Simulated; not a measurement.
**GeSe2 at several levels of theory**

One geometry, relaxed with PBE, and single points on it; plane waves with PAW potentials, scalar-relativistic unless the row names spin-orbit coupling. No spin polarisation. Meshes are on the primitive cell of 6 atoms. Gaps are the least over mesh and band path; pressure is positive in compression. Smearing is Gaussian, 0.02 eV.

Space group I-42d (No. 122). a = 6.067 Å, b = 6.067 Å, c = 9.651 Å, α = 90.00°, β = 90.00°, γ = 90.00°
```tsv
atom	site	symmetry	x	y	z
Ge	4b	-4..	0.5000	0.5000	0.0000
Se	8d	.2.	0.7337	0.2500	0.1250
```

```csv
level,cutoff (eV),k mesh,gap (eV),pressure (GPa),rough cost with bands (core-min)
PBE,420,6×6×6,1.62,0.0,3
```

Task: What do r2SCAN, LDA give on the same cell?

Result:
| level | cutoff (eV) | k mesh | gap (eV) | pressure (GPa) | rough cost with bands (core-min) |
| --- | --- | --- | --- | --- | --- |
| r2SCAN | 500 | 6×6×6 | 1.93 | -2.0 | 5 |
| LDA | 420 | 6×6×6 | 1.48 | -3.5 | 3 |

This form isn't the usual stable structure of the compound.